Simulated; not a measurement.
Crystal: FeO (Wuestite).

```
Fe O
1.0
     0.00000    2.15540    2.15540
     2.15540    0.00000    2.15540
     2.15540    2.15540    0.00000
Fe O
1 1
Direct
  0.00000 0.00000 0.00000
  0.50000 0.50000 0.50000
```

Base run:

| Property | Result |
| --- | --- |
| Program | unnamed code |
| Functional | PBEsol |
| Potentials or basis | built-in PAW |
| Cutoff | 420 eV (not typed: the program's choice for these potentials) |
| k mesh | 9 × 9 × 9 |
| Occupations | fermi-dirac, width 0.05 eV |
| Spin | collinear spin, ferromagnetic start |
| Starting moments | [3.0, 0.0] μB |
| Fixed moment | 3 μB |

Its results: pressure -19.7 GPa; site moments Fe +2.72; O +0.09 μB.

Q: The run is repeated on the same cell with these changes: fixed moment from 3 μB to 6 μB; moments at the start from [3.0, 0.0] to [6.0, 0.0]. What comes out?

A: Pressure 47.7 GPa; site moments Fe +4.22; O +0.89 μB.

Caveats: the total moment is fixed, so each spin has its own Fermi level; a cell with one magnetic atom can't hold antiferromagnetic order, which such compounds often take; the PAW data sets come from PBE, with cores solved anew for the run's functional, which leaves a small shift of forces and pressure; the thresholds are loose for stress; the pressure on the cell as given is tens of GPa (some runs).

Run times: of two timed runs behind this (PBEsol single point; inputs of 2 atoms), the shorter took 1.5 s of wall time and the longer 1.6 s, on 2 threads of Arm Neoverse V1. Launch command: `dft run input.yaml --threads 2 --pin off --max-ram 5632MiB --backend cpu --events-out ev --progress --plain --runs-dir out`. The hosts were shared, so the times are rough. The program was a development build.
